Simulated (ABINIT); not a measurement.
# GaAs (Pmm2) in ABINIT: settings compared, part 2 of 2

ABINIT 10.8.3 (patched build). The steps go on from the part before.

## (4) Single point, BLYP

run.abi reads:

```
pp_dirpath "./"
pseudos "As.GGA_PBE-JTH.xml, Ga.GGA_PBE-JTH.xml"

acell 5.0551364361 9.9578702397 5.3329960963
rprim
     1.0000000000     0.0000000000     0.0000000000
     0.0000000000     1.0000000000     0.0000000000
     0.0000000000     0.0000000000     1.0000000000
ntypat 2
znucl 33 31
natom 2
typat 1 2
xred
     0.0000000000     0.0000000000     0.0006130000
     0.0000000000     0.5000000000     0.6493870000
chkprim 0
chksymtnons 0
tolsym 1.0e-6

ecut 544.227725 eV
pawecutdg 40.0
pawxcdev 0

kptopt 1
ngkpt 10 5 9
nshiftk 1
shiftk 0.0 0.0 0.0

ixc -106131

nband 18
occopt 3
tsmear 0.05 eV

nstep 100
tolvrs 1.0e-9

iomode 3
prtwf 0
prtden 0
prteig 0
prtebands 0
enunit 2
```

Potentials or basis: JTH PAW PBE v2.0.

Command:

```sh
$ abinit run.abi > log 2>&1
```

run.abo:

```text
.Version 10.8.3 of ABINIT
 Symmetries : space group Pm m 2 (# 25); Bravais oP (primitive ortho.)
================================================================================
 Values of the parameters that define the memory need of the present run
     intxc =       0    ionmov =       0      iscf =      17    lmnmax =      18
     lnmax =       6     mgfft =      45  mpssoang =       3    mqgrid =    3001
     natom =       2  nloc_mem =       2    nspden =       1   nspinor =       1
    nsppol =       1      nsym =       4    n1xccc =       1    ntypat =       2
    occopt =       3   xclevel =       2
       mpw =        1162          nfft =       25920          nkpt =          90
 PAW method is used; the additional fine FFT grid is defined by:
   mgfftf=        60    nfftf =     57600
================================================================================
================================================================================

--------------------------------------------------------------------------------
------------- Echo of variables that govern the present computation ------------
--------------------------------------------------------------------------------
 -outvars: echo values of preprocessed input variables --------
            acell      5.0551364361E+00  9.9578702397E+00  5.3329960963E+00 Bohr
              amu      7.49215900E+01  6.97230000E+01
          chkprim           0
      chksymtnons           0
             ecut      2.00000000E+01 Hartree
           enunit           2
                       outvar_i_n : Printing only first  50 k-points.
              ixc     -106131
                       outvar_i_n : Printing only first  50 k-points.
         kptrlatt       10    0    0      0    5    0      0    0    9
[... 215 lines left out ...]
xc_dc               : -5.24938392962251E+01
PAW spherical_terms : -2.21361078971332E+01
internal            : -1.92851951890325E+02
'-kT*entropy'       : -2.90513032105860E-04
total_energy_dc     : -1.92852242403357E+02
total_energy_dc_eV  : -5.24777685644130E+03
...

--- !EnergyTermsWithPAWCore
iteration_state     : {dtset: 1, }
comment             : 'Components of total free energy, including PAW core contributions'
Total energy        : -4.20575752895294E+03
Total energy DC     : -4.20575752847767E+03
Total energy (eV)   : -1.14444492577281E+05
Total energy DC (eV): -1.14444492564348E+05
...

 Cartesian components of stress tensor (hartree/bohr^3)
  sigma(1 1)= -1.41970058E-04  sigma(3 2)=  0.00000000E+00
  sigma(2 2)= -2.23510957E-04  sigma(3 1)=  0.00000000E+00
  sigma(3 3)= -2.17055665E-04  sigma(2 1)=  0.00000000E+00

-Cartesian components of stress tensor (GPa)         [Pressure=  5.7129E+00 GPa]
- sigma(1 1)= -4.17690332E+00  sigma(3 2)=  0.00000000E+00
- sigma(2 2)= -6.57591940E+00  sigma(3 1)=  0.00000000E+00
- sigma(3 3)= -6.38599814E+00  sigma(2 1)=  0.00000000E+00

== END DATASET(S) ==============================================================
================================================================================

 -outvars: echo values of variables after computation  --------
            acell      5.0551364361E+00  9.9578702397E+00  5.3329960963E+00 Bohr
           etotal     -1.9285224240E+02
            fcart     -0.0000000000E+00 -0.0000000000E+00 -1.7690767162E-03
                      -0.0000000000E+00 -0.0000000000E+00  1.7690767162E-03
           strten     -1.4197005822E-04 -2.2351095729E-04 -2.1705566485E-04
                       0.0000000000E+00  0.0000000000E+00  0.0000000000E+00
           xangst      0.0000000000E+00  0.0000000000E+00  1.7299472988E-03
                       0.0000000000E+00  2.6347389982E+00  1.8326350515E+00
             xred      0.0000000000E+00  0.0000000000E+00  6.1300000000E-04
                       0.0000000000E+00  5.0000000000E-01  6.4938700000E-01
 Calculation completed.
```

Hardware: 1 thread of Intel Xeon Platinum 8488C (Sapphire Rapids), shared host.

Results:

- Free energy: -5247.7769 eV
- Pressure: 5.7 GPa
- Largest force: 0.091 eV/Å
- Band gap on the k mesh: none (metal or under the smearing width)
- Valence electrons inside the program's atomic spheres: As 12.59; Ga 11.03

Forces on the atoms (eV/Å):
```
As   0.000  0.000 -0.091
Ga   0.000  0.000  0.091
```

Levels at points of the mesh, in eV from the Fermi level:
| k point | band 12 | band 13 | band 14 | band 15 | band 16 | band 17 |
| --- | --- | --- | --- | --- | --- | --- |
| (0.00, 0.00, 0.00) | -7.74 | -5.27 | 3.80 | 5.55 | 6.91 | 7.91 |
| (0.50, 0.00, 0.00) | -5.85 | -3.25 | -2.30 | -1.57 | 4.04 | 6.17 |

Caveat: the PAW data sets were made with another functional, which shifts forces and pressure a little.

## (5) Single point, AM05

Edit run.abi of step 4 so:

```diff
@@ -28,3 +28,3 @@
 
-ixc -106131
+ixc -120135
```

Command:

```sh
$ abinit run.abi > log 2>&1
```

It converged, with:

- Free energy: -5248.8919 eV
- Pressure: -3.8 GPa
- Largest force: 0.064 eV/Å
- Band gap on the k mesh: none (metal or under the smearing width)
- Valence electrons inside the program's atomic spheres: As 12.53; Ga 10.98

Forces in eV/Å, atoms in the order of the input:
```
As   0.000  0.000 -0.064
Ga   0.000  0.000  0.064
```

Stress tensor (GPa, compression positive):
```
-5.26  0.00  0.00
 0.00 -2.96  0.00
 0.00  0.00 -3.11
```

Levels at points of the mesh, in eV from the Fermi level:
| k point | band 10 | band 11 | band 12 | band 13 | band 14 | band 15 | band 16 | band 17 | band 18 |
| --- | --- | --- | --- | --- | --- | --- | --- | --- | --- |
| (0.00, 0.00, 0.00) | -14.59 | -13.68 | -7.66 | -5.47 | 3.85 | 5.61 | 7.01 | 7.80 | 10.08 |
| (0.50, 0.00, 0.00) | -14.62 | -10.15 | -6.05 | -3.03 | -2.35 | -1.63 | 3.49 | 6.31 | 10.14 |

Caveat: the PAW data sets were made with another functional, which shifts forces and pressure a little.

## (6) Overview

| level | gap on the mesh (eV) | pressure (GPa) | largest force (eV/Å) |
| --- | --- | --- | --- |
| PBEsol | none | -3.5 | 0.07 |
| RPBE | none | 1.7 | 0.05 |
| BLYP | none | 5.7 | 0.09 |
| AM05 | none | -3.8 | 0.06 |

Alike in all rows: task single point; potentials or basis JTH PAW PBE v2.0; no spin polarisation; cell as given; k mesh 10 × 5 × 9; cutoff (eV) 544; smearing fermi-dirac 0.05 eV.

Every run on the cell as given and a fine mesh finds a metal. The pressure there spans -3.8 GPa (AM05) to 5.7 GPa (BLYP); a positive pressure means that this level wants a larger cell, a negative one a smaller.

Caveats: the PAW data sets were made with another functional, which shifts forces and pressure a little.

Absolute energies hang on the potentials; compare differences alone.
